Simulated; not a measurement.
Crystal: TlI.

```
CELL_PARAMETERS angstrom
4.19800 0.00000 0.00000
0.00000 4.19800 0.00000
0.00000 0.00000 4.19800
ATOMIC_POSITIONS crystal
Tl 0.00000 0.00000 0.00000
I 0.50000 0.50000 0.50000
```

Base run:

- Program: an electronic-structure code
- Functional: PBEsol
- Potentials or basis: all-electron LAPW, scalar-relativistic
- Cutoff: 128 eV
- Density cutoff: 510 eV
- Basis error allowed: 0.001 eV/atom
- k mesh: 6 × 6 × 6
- Occupations: fermi-dirac, width 0.05 eV
- Spin: no spin polarisation

Its results: band gap on the k mesh 1.52 eV, indirect (least direct gap 1.86 eV); pressure -0.9 GPa.

The run is repeated on the same cell with these changes: functional from PBEsol to LDA. What comes out?

Band gap on the k mesh 1.47 eV, indirect (least direct gap 1.81 eV); pressure -2.1 GPa.

LDA binds more tightly than PBEsol, so the same cell stands under less pressure.

Caveats: spin-orbit coupling is left out, which as a rule narrows the gap of such compounds by several tenths of an eV.

Not every run made on this cell is shown here.

Wall times with 2 atoms in the input: PBEsol single point, 7.7 s on one thread of AMD EPYC 7R43 (Zen 3); LDA band structure, 15 s on one thread of Arm Neoverse N1. This isn't a like-for-like benchmark. The hosts were shared, so the times are rough. The program was a development build.
